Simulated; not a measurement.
**Deforming ScAg**

```xyz
2
Lattice="3.4120 0.0000 0.0000 0.0000 3.4120 0.0000 0.0000 0.0000 3.4120" Properties=species:S:1:pos:R:3 pbc="T T T"
Sc    1.7060    1.7060    1.7060
Ag    0.0000    0.0000    0.0000
```

Atom numbers follow the list: Sc1, Ag2.

The cell is COD entry 1509537, as deposited and not checked against the literature; nothing was relaxed.

Computed with DFT, PBEsol, all-electron PAW with datasets made for the crystal, scalar-relativistic.

The runs use a Γ-centred 10×10×10 k mesh, Fermi–Dirac smearing of 0.05 eV, cutoff 260 eV (chosen by the program for this cell), no spin polarisation.

The unchanged cell is at -2.17 GPa.

In a metal, stresses and small energies carry noise from the k mesh.

x, y and z are the Cartesian axes of the cell as listed; fractional coordinates follow a strain, and an engineering shear is twice the off-diagonal strain component.

(1) One change gave: energy change +3 meV/atom; stress change (xx, yy, zz, yz, xz, xy) 0.08, 0.08, 0.08, 0.88, 0.88, 0.88 GPa, compression positive. Which change was it?
A. equal xy, yz and zx engineering shear strains of -2 %
B. equal xy, yz and zx engineering shear strains of +1 %
C. equal xy, yz and zx engineering shear strains of +2 %
D. equal xy, yz and zx engineering shear strains of -1 %

Answers

(1) A. For equal xy, yz and zx engineering shear strains of -1 %: energy change under 1 meV/atom; stress change (xx, yy, zz, yz, xz, xy) 0.02, 0.02, 0.02, 0.42, 0.42, 0.42 GPa, compression positive. For equal xy, yz and zx engineering shear strains of +1 %: energy change under 1 meV/atom; stress change (xx, yy, zz, yz, xz, xy) 0.02, 0.02, 0.02, -0.39, -0.39, -0.39 GPa, compression positive. For equal xy, yz and zx engineering shear strains of +2 %: energy change +3 meV/atom; stress change (xx, yy, zz, yz, xz, xy) 0.08, 0.08, 0.08, -0.78, -0.78, -0.78 GPa, compression positive.

Time and hardware: 5 timed runs behind this (inputs of 2 atoms) took 8.1 to 15 s of wall time each (median 15 s), on one thread of Arm Neoverse V1 or Intel Xeon 6975P-C (Granite Rapids). Launch command: `dft run input.yaml --threads 1 --pin off --max-ram 3072MiB --backend cpu --events-out ev --progress --plain --runs-dir out`. The hosts were shared, so the times are rough. The program was a development build.
